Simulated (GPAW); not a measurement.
# GeSe (Pnma) in GPAW: a series of runs

One crystal, GeSe, is run at these levels: LDA; tasks: band structure.

Program: GPAW 26.7.0. These are calculated values, not measurements. Logs are shortened: lines on timing, memory, paths and dates and some standing lists are left out, and cuts for length are marked. The log counts tension as positive stress, the text compression.

## 1. The crystal as given

The structure is orthorhombic, space group Pnma (No. 62). The conventional cell has a = 10.790 Å, b = 3.820 Å, c = 4.380 Å, α = 90.00°, β = 90.00°, γ = 90.00°. Se (site symmetry m) is surrounded by 3 Ge at 2.54 to 2.58 Å. Ge (site symmetry m) has 3 Se at 2.54 to 2.58 Å as nearest neighbours.

## 2. Band structure, LDA

run.py reads:

```python
from ase.dft.bandgap import bandgap
from ase.io import read, write
from ase.units import GPa
from gpaw import GPAW, PW

atoms = read('GeSe.xyz')

calc = GPAW(mode=PW(600),
            xc='LDA',
            kpts={'size': (3, 7, 6), 'gamma': True},
            occupations={'name': 'fermi-dirac', 'width': 0.05},
            nbands=37,
            convergence={'density': 1e-05, 'energy': 1e-05},
            maxiter=150,
            txt='gpaw.txt')
atoms.calc = calc
energy = atoms.get_potential_energy()
forces = atoms.get_forces()
stress = atoms.get_stress()
calc.write('gs.gpw')
write('result.traj', atoms)
print(f'Energy: {energy:.6f} eV')
print('Forces (eV/A):')
print(forces.round(4))
print('Stress (GPa):', (stress / GPa).round(3))
print('Fermi level:', round(calc.get_fermi_level(), 4), 'eV')
print(f'Gap: {bandgap(calc)[0]:.4f} eV, direct: {bandgap(calc, direct=True)[0]:.4f} eV')

path = atoms.cell.bandpath('GXSYGZURTZ,YT,UX,SR', npoints=100, eps=1e-4)
bs_calc = calc.fixed_density(kpts=path, symmetry='off', nbands=66,
                             convergence={'bands': 'CBM+6.0', 'eigenstates': 1e-6}, txt='bands.txt')
bs = bs_calc.band_structure()
bs.write('bs.json')
print(f'Gap on the path: {bandgap(bs_calc)[0]:.4f} eV')
```

GeSe.xyz reads:

```xyz
8
Lattice="10.7900000000 0.0000000000 0.0000000000 0.0000000000 3.8200000000 0.0000000000 0.0000000000 0.0000000000 4.3800000000" Properties=species:S:1:pos:R:3 pbc="T T T"
Se     1.5969200000      0.9550000000      2.2031400000
Se     6.9919200000      0.9550000000      4.3668600000
Se     3.7980800000      2.8650000000      0.0131400000
Se     9.1930800000      2.8650000000      2.1768600000
Ge     9.4844100000      0.9550000000      0.4642800000
Ge     4.0894100000      0.9550000000      1.7257200000
Ge     6.7005900000      2.8650000000      2.6542800000
Ge     1.3055900000      2.8650000000      3.9157200000
```

Potentials or basis: the program's PAW data sets (release 1.2.1) made for this functional, pw.

Launch:

```
$ OMP_NUM_THREADS=1 python run.py
```

gpaw.txt:

```text
__  _  _
 | _ |_)|_||  |
 |__||  | ||/\| - 26.7.0

Input parameters:
  mode=PW(ecut=600.0),
  convergence={'density': 1e-05, 'energy': 1e-05},
  kpts=MonkhorstPack(size=(3, 7, 6), gamma=True),
  maxiter=150,
  nbands=37,
  occupations=Occupations(name='fermi-dirac', width=0.05),
  xc=XC(name='LDA')

Diagonalizing LCAO Hamiltonian
Converting LCAO to pw mode
   .--------------------------.
  /|  Ge                      |
 * |               Se         |
 | |                      Se  |
 | | Se                       |
 | .--------Ge----------------.
 |/                      Ge  /
 *--------------------------*

Atoms  # Å, Bohr magnetons
|   | symbol |        x |        y |        z |    initial magnetic moments |
|---|--------|----------|----------|----------|-----------------------------|
| 0 |     Se | 1.596920 | 0.955000 | 2.203140 | ( 0.0000,  0.0000,  0.0000) |
| 1 |     Se | 6.991920 | 0.955000 | 4.366860 | ( 0.0000,  0.0000,  0.0000) |
| 2 |     Se | 3.798080 | 2.865000 | 0.013140 | ( 0.0000,  0.0000,  0.0000) |
| 3 |     Se | 9.193080 | 2.865000 | 2.176860 | ( 0.0000,  0.0000,  0.0000) |
| 4 |     Ge | 9.484410 | 0.955000 | 0.464280 | ( 0.0000,  0.0000,  0.0000) |
| 5 |     Ge | 4.089410 | 0.955000 | 1.725720 | ( 0.0000,  0.0000,  0.0000) |
| 6 |     Ge | 6.700590 | 2.865000 | 2.654280 | ( 0.0000,  0.0000,  0.0000) |
| 7 |     Ge | 1.305590 | 2.865000 | 3.915720 | ( 0.0000,  0.0000,  0.0000) |

Unit cell  # Å
| periodic |         x |        y |        z |   lengths |    angles |
|----------|-----------|----------|----------|-----------|-----------|
|      yes | 10.790000 | 0.000000 | 0.000000 | 10.790000 | 90.000000 |
|      yes |  0.000000 | 3.820000 | 0.000000 |  3.820000 | 90.000000 |
|      yes |  0.000000 | 0.000000 | 4.380000 |  4.380000 | 90.000000 |

Number of symmetries: 2
Symmetry operations  # r_c * U_cc + t_c -> r_c
|   | kind |            matrix            |
|---|------|------------------------------|
| 0 |  E   |  1, 0, 0,  0, 1, 0,  0, 0, 1 |
| 1 |  i   | -1, 0, 0,  0,-1, 0,  0, 0,-1 |

BZ-sampling:
  Number of BZ points: 126
  Number of IBZ points: 64

  Monkhorst-Pack size: [3, 7, 6]
  Monkhorst-Pack shift: [0.0, 0.0, 0.08333333333333333]

K-points  # in reciprocal-cell coordinates
|     |                                coordinates |     weight |
|-----|--------------------------------------------|------------|
|   0 | (  0.00000000,   0.00000000,   0.00000000) | 0.00793651 |
|   1 | (  0.00000000,   0.00000000,   0.16666667) | 0.01587302 |
|   2 | (  0.00000000,   0.00000000,   0.33333333) | 0.01587302 |
|   3 | (  0.00000000,   0.00000000,   0.50000000) | 0.00793651 |
|   4 | (  0.00000000,   0.14285714,  -0.33333333) | 0.01587302 |
|   5 | (  0.00000000,   0.14285714,  -0.16666667) | 0.01587302 |
|   6 | (  0.00000000,   0.14285714,   0.00000000) | 0.01587302 |
|   7 | (  0.00000000,   0.14285714,   0.16666667) | 0.01587302 |
|   8 | (  0.00000000,   0.14285714,   0.33333333) | 0.01587302 |
|   9 | (  0.00000000,   0.14285714,   0.50000000) | 0.01587302 |
| ... |                                            |            |
|  63 | (  0.33333333,   0.42857143,   0.50000000) | 0.01587302 |

Plane wave coefficients: 6065
Cutoff: 600.0 eV

Spin-components: 1 (collinear spins)
Bands:           37
Projectors:      40
Spin-degeneracy: 2
Datatype:        complex128

Parallelization:
  kpt:    1
  domain: 1
  band:   1

Density:
  Valence electrons: 40.0
  Components: 1
  Grid points: [63 24 25]
  Charge: 0.0  # |e|

Potential:
  Grid points: [63 24 25]

species:
  Se:
    name:    Selenium
    Z:       34.0
    valence: 6
    core:    28
    charge:  0.0  # [|e|]
    compensation charges:
      type: gauss
      rc: 0.27  # [Å]
      lmax: 2
    cutoffs:
      filter: 1.77  # [Å]
      core: 2.67  # [Å]
    projectors
    | kind |    occ | energy [eV] | rcut [Å] |
    |------|--------|-------------|----------|
    |   4s |  2.000 |     -17.472 |    0.847 |
    |   4p |  4.000 |      -6.656 |    1.005 |
    |    s |        |       9.739 |    0.847 |
    |    p |        |      20.555 |    1.005 |
    |    d |        |       0.000 |    0.847 |

    Using partial waves for Se as LCAO basis

  Ge:
    name:    Germanium
    Z:       32.0
    valence: 4
    core:    28
    charge:  0.0  # [|e|]
    compensation charges:
      type: gauss
      rc: 0.32  # [Å]
      lmax: 2
    cutoffs:
      filter: 1.77  # [Å]
      core: 3.42  # [Å]
    projectors
    | kind |    occ | energy [eV] | rcut [Å] |
    |------|--------|-------------|----------|
    |   4s |  2.000 |     -11.940 |    1.005 |
    |   4p |  2.000 |      -4.047 |    1.005 |
    |    s |        |      15.272 |    1.005 |
    |    p |        |      23.164 |    1.005 |
    |    d |        |       0.000 |    1.005 |

    Using partial waves for Ge as LCAO basis

Reference energy: -492139.965419  # eV

eigensolver:
  PPCG
  Converge bands: occupied
  niter=2

density mixing:
  MSR1-Mixer
  Pratt-step length: 0.05
  Maximum mixing coefficient: 0.75
  Old densities: 10
  SVD Regularization: 0.005
  Good broyden scale: 1.0
  Trust region scale: 1.0
  Backstep threshold: 4.0
  History deletion threshold: 6.0
  Fourier metric: weight=20.0, sigma=0.015

occupation numbers:
  Fermi-Dirac:
    width: 0.0500  # eV

poisson solver:
  ecut: 4800.0  # eV

xc functional:
  name: None

convergence criteria:
- Maximum integral of absolute [dens]ity change: 1e-05 electrons / valence electron
- Maximum [total energy] change in last 3 cyles: 1e-05 eV / valence electron
- Maximum integral of absolute [eigenst]ate change: 4e-08 eV^2 / valence electron
maximum number of iterations: 150

SCF iterations
|iter     | |      energy | eigst |  dens |
|---------|-|-------------|-------|-------|
|iter:   1| |  -39.429163 | +0.03 |       |
|iter:   2| |  -39.465889 | -2.11 | -1.12 |
|iter:   3| |  -39.200469 | -2.56 | -1.16 |
|iter:   4| |  -39.166127 | -2.99 | -1.64 |
|iter:   5| |  -39.162864 | -3.84 | -2.14 |
|iter:   6| |  -39.160248 | -4.54 | -2.45 |
|iter:   7| |  -39.159688 | -5.30 | -2.73 |
|iter:   8| |  -39.159686 | -6.34 | -3.40 |
|iter:   9| |  -39.159686c| -7.53c| -3.99 |
|iter:  10| |  -39.159686c| -7.73c| -4.63 |
|iter:  11| |  -39.159686c| -8.31c| -5.36c|

Converged in 11 steps
Energy contributions relative to reference atoms: (reference = -492139.965419)

Energy contributions:
  Kinetic:          59.182479
  Coulomb:         -58.457867
  Zero:              0.012142
  External:          0.000000
  Xc:              -39.896404
  Entropy:          -0.000071
  Spinorbit:         0.000000
  ----------------------------
  Free energy:     -39.159721
  Extrapolated:    -39.159686

dipole moment: (0.001517, 0.000537, 0.000616)  # |e|*Ang

Fermi level: 6.114
Eigenvalues  # (at kpt = [0.000, 0.000, 0.000])
| band index |      eig [eV] | occ [0-2] |
|------------|---------------|-----------|
|          0 |        -8.857 |     2.000 |
|        ... |               |           |
|         12 |         2.403 |     2.000 |
|         13 |         2.867 |     2.000 |
|         14 |         3.772 |     2.000 |
|         15 |         3.951 |     2.000 |
|         16 |         4.493 |     2.000 |
|         17 |         4.704 |     2.000 |
[... 8 lines left out ...]
|         26 |         9.247 |     0.000 |
|         27 |        10.026 |     0.000 |
|        ... |               |           |
|         36 |        13.538 |     0.000 |

Gap: 0.571 eV
Transition (v -> c):
  (s=0, k=2, n=19, [0.00, 0.00, 0.33]) -> (s=0, k=0, n=20, [0.00, 0.00, 0.00])
Direct/indirect transitions are different
Direct gap: 0.672 eV
Transition at: (s=0, k=0, n=19, [0.00, 0.00, 0.00])

Forces  # eV/Ang
|        x |        y |        z |
|----------|----------|----------|
| -0.15604 | -0.00001 |  0.06663 |  # Se   0
| -0.15609 | -0.00000 | -0.06663 |  # Se   1
|  0.15609 |  0.00000 |  0.06663 |  # Se   2
|  0.15604 |  0.00001 | -0.06663 |  # Se   3
|  0.05660 | -0.00000 |  0.08317 |  # Ge   4
|  0.05659 |  0.00000 | -0.08314 |  # Ge   5
| -0.05659 | -0.00000 |  0.08314 |  # Ge   6
| -0.05660 |  0.00000 | -0.08317 |  # Ge   7

Stress tensor  # eV/Ang^3
|         x |         y |        z |
|-----------|-----------|----------|
|  0.006592 | -0.000000 | 0.000000 |
| -0.000000 |  0.010804 | 0.000000 |
|  0.000000 |  0.000000 | 0.014681 |

# Writing to gs.gpw (mode='')
```

stdout:

```text
Energy: -39.159686 eV
Forces (eV/A):
[[-0.156  -0.      0.0666]
 [-0.1561 -0.     -0.0666]
 [ 0.1561  0.      0.0666]
 [ 0.156   0.     -0.0666]
 [ 0.0566 -0.      0.0832]
 [ 0.0566  0.     -0.0831]
 [-0.0566 -0.      0.0831]
 [-0.0566  0.     -0.0832]]
Stress (GPa): [ 1.056  1.731  2.352  0.     0.    -0.   ]
Fermi level: 6.1141 eV
Gap: 0.5706 eV, direct: 0.6723 eV
Gap on the path: 0.5706 eV
```

bands.txt:

```text
Diagonalizing LCAO Hamiltonian
Converting LCAO to pw mode
convergence criteria:
- Maximum integral of absolute [eigenst]ate change: 1e-06 eV^2 / valence electron
maximum number of iterations: 150

SCF iterations
|iter     | |      energy | eigst |  dens |
|---------|-|-------------|-------|-------|
|iter:   1| |             | +1.28 |       |
[... 106 lines left out ...]
         [0.33333333, 0.5       , 0.        ],
         [0.16666667, 0.5       , 0.        ],
         [0.        , 0.5       , 0.        ],
         [0.        , 0.5       , 0.5       ],
         [0.125     , 0.5       , 0.5       ],
         [0.25      , 0.5       , 0.5       ],
         [0.375     , 0.5       , 0.5       ],
         [0.5       , 0.5       , 0.5       ]])),
  maxiter=150,
  nbands=66,
  occupations=Occupations(name='fermi-dirac', width=0.05),
  symmetry=Symmetry(point_group=False, time_reversal=False),
  xc=XC(name='LDA')
```

Wall time 8.7 min (1 thread of AMD EPYC 7R43 (Zen 3), shared host); peak memory 1.4 GiB.

Results:

```
Free energy             : -39.1597 eV
Pressure                : -1.7 GPa
Largest force           : 0.170 eV/Å
Band gap on the k mesh  : 0.57 eV, indirect (least direct gap 0.67 eV)
Band gap along the path : 0.57 eV, indirect (least direct gap 0.67 eV)
```

Forces in eV/Å, atoms in the order of the input:
```
Se  -0.156  0.000  0.067
Se  -0.156  0.000 -0.067
Se   0.156  0.000  0.067
Se   0.156  0.000 -0.067
Ge   0.057  0.000  0.083
Ge   0.057  0.000 -0.083
Ge  -0.057  0.000  0.083
Ge  -0.057  0.000 -0.083
```

Stress tensor (GPa, compression positive):
```
-1.06  0.00  0.00
 0.00 -1.73  0.00
 0.00  0.00 -2.35
```

Levels at the corners of the path, in eV from the valence-band top:
| point | band 17 | band 18 | band 19 | band 20 | band 21 | band 22 | band 23 | band 24 |
| --- | --- | --- | --- | --- | --- | --- | --- | --- |
| Γ | -1.32 | -1.11 | -0.83 | -0.10 | 0.57 | 2.60 | 2.66 | 2.67 |
| X | -1.50 | -1.50 | -1.23 | -1.23 | 1.08 | 1.08 | 1.12 | 1.12 |
| S | -2.27 | -2.27 | -1.57 | -1.57 | 2.90 | 2.90 | 3.22 | 3.22 |
| Y | -1.06 | -1.06 | -0.43 | -0.43 | 1.27 | 1.27 | 2.01 | 2.01 |
| Γ | -1.32 | -1.11 | -0.83 | -0.10 | 0.57 | 2.60 | 2.66 | 2.67 |
| Z | -1.64 | -1.64 | -0.40 | -0.40 | 2.28 | 2.28 | 2.45 | 2.45 |
| U | -1.63 | -1.63 | -1.63 | -1.63 | 1.41 | 1.41 | 1.41 | 1.41 |
| R | -1.50 | -1.50 | -1.50 | -1.50 | 2.49 | 2.49 | 2.49 | 2.49 |
| T | -0.67 | -0.67 | -0.53 | -0.53 | 1.32 | 1.32 | 1.99 | 1.99 |
| Z | -1.64 | -1.64 | -0.40 | -0.40 | 2.28 | 2.28 | 2.45 | 2.45 |
| Y | -1.06 | -1.06 | -0.43 | -0.43 | 1.27 | 1.27 | 2.01 | 2.01 |
| T | -0.67 | -0.67 | -0.53 | -0.53 | 1.32 | 1.32 | 1.99 | 1.99 |
| U | -1.63 | -1.63 | -1.63 | -1.63 | 1.41 | 1.41 | 1.41 | 1.41 |
| X | -1.50 | -1.50 | -1.23 | -1.23 | 1.08 | 1.08 | 1.12 | 1.12 |
| S | -2.27 | -2.27 | -1.57 | -1.57 | 2.90 | 2.90 | 3.22 | 3.22 |
| R | -1.50 | -1.50 | -1.50 | -1.50 | 2.49 | 2.49 | 2.49 | 2.49 |

[end of part 1 of 2]
